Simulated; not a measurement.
Perturbing TlPF6

Base: a COD entry whose atoms were relaxed with PBE, the cell held.

```
Tl P F
1.0
     7.94000    0.00000    0.00000
     0.00000    7.94000    0.00000
     0.00000    0.00000    7.94000
Tl P F
4 4 24
Cartesian
  3.9700 3.9700 3.9700
  0.0000 3.9700 0.0000
  0.0000 0.0000 3.9700
  3.9700 0.0000 0.0000
  0.0000 0.0000 0.0000
  3.9700 0.0000 3.9700
  3.9700 3.9700 0.0000
  0.0000 3.9700 3.9700
  1.0426 1.1385 7.3946
  2.9274 6.8015 3.4246
  5.0126 2.8315 0.5454
  6.8974 5.1085 4.5154
  7.3946 1.0426 1.1385
  3.4246 2.9274 6.8015
  0.5454 5.0126 2.8315
  4.5154 6.8974 5.1085
  1.1385 7.3946 1.0426
  6.8015 3.4246 2.9274
  2.8315 0.5454 5.0126
  5.1085 4.5154 6.8974
  6.8974 6.8015 0.5454
  5.0126 1.1385 4.5154
  2.9274 5.1085 7.3946
  1.0426 2.8315 3.4246
  0.5454 6.8974 6.8015
  4.5154 5.0126 1.1385
  7.3946 2.9274 5.1085
  3.4246 1.0426 2.8315
  6.8015 0.5454 6.8974
  1.1385 4.5154 5.0126
  5.1085 7.3946 2.9274
  2.8315 3.4246 1.0426
```

Sites (sets of like atoms) are named by element and the number of their first atom in this list.

The numbers come from a DFT calculation (PBE, plane waves and PAW, scalar-relativistic, 420 eV cutoff, Γ-centred 3×3×3 k-points, Fermi–Dirac smearing 0.02 eV).

Question: Variant: z stretched by 3 %, ions at fixed fractional positions. What happens to the gradients (10²¹ V/m²)?

Answer: 

| site | atoms | V_zz base | η base | V_zz variant | η variant |
| --- | --- | --- | --- | --- | --- |
| Tl | 1, 2, 3, 4 | 0.78 | 0.00 | 1.06 | 0.94 |
| P | 5, 6, 7, 8 | -0.054 | 0.00 | -0.34 | 0.87 |
| F9 | 9, 10, 11, 12, 21, … | 18.85 | 0.08 | 19.22 | 0.09 |
| F13 | 13, 14, 15, 16, 25, … | 18.85 | 0.08 | 19.44 | 0.06 |
| F17 | 17, 18, 19, 20, 29, … | 18.85 | 0.08 | 19.39 | 0.07 |

The largest change of V_zz along a kept axis is on F13, from 18.85 to 19.44. In per cent, |V_zz| changes by +36 on Tl, +2 to +3 on F (all sites that start above 0.5). Where |V_zz| stays above 0.1 and the axes keep their order, η moves most on Tl, from 0.00 to 0.94. On P the largest principal value lies along another axis in the second run, so the two V_zz can't be compared directly. The number of symmetry-distinct sites goes from 3 to 5.

Spin–orbit coupling is left out, which by the program's warning shifts gradients at and beside heavy atoms such as Tl by some per cent, and by up to a factor of two.
For the variant: The atoms aren't relaxed in the changed cell (largest force 0.7 eV/Å).

Run times: of two timed runs behind this (inputs of 32 atoms), the shorter needed 86 s of wall time and the longer 1.7 min, on one thread of Arm Neoverse V2. Launch command: `dft run input.yaml --threads 1 --pin off --max-ram 3072MiB --backend cpu --events-out ev --progress --plain --runs-dir out`. The hosts were shared with other jobs. The program was a development build.
